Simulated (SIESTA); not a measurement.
The system is TaC.

```
Ta C
1.0
     0.00000    2.22300    2.22300
     2.22300    0.00000    2.22300
     2.22300    2.22300    0.00000
Ta C
1 1
Direct
  0.00000 0.00000 0.00000
  0.50000 0.50000 0.50000
```

Base run:

```yaml
Program: SIESTA 5.4.2
Functional: BLYP
Potentials_or_basis: PseudoDojo 0.4 standard (PBE files)
Basis: DZP (energy shift 0.003 Ry; two zetas on semicore shells)
Grid_cutoff: 800 Ry
Energy_shift: 0.003 Ry
k_mesh: 10 × 10 × 10
Occupations: fermi-dirac, width 0.05 eV
Spin: no spin polarisation
```

Its results: band gap on the k mesh none (metal or under the smearing width); pressure 21.0 GPa.

**Question.** The run is repeated on the same cell with these changes: functional from BLYP to vdW-DF-cx. What comes out?

**Answer.** Band gap on the k mesh none (metal or under the smearing width); pressure 4.1 GPa.

Caveats: short orbitals over semicore shells can move pressures by several GPa; the potentials were made for another functional, which shifts forces and pressure; spin-orbit coupling is left out, which moves the levels of the heavy elements; the basis of atomic orbitals isn't converged, which shifts pressures, moduli and gaps.

Wall time of the runs with 2 atoms in the input: BLYP band structure, 2.1 min; vdW-DF-cx band structure, 2.4 min. They ran on one thread of Intel Xeon Platinum 8259CL (Skylake/Cascade Lake). Launch command of the longer: `siesta < TaC.fdf > TaC.out 2>&1`. Each time covers all that its run computed. The hosts were shared, so the times are rough.
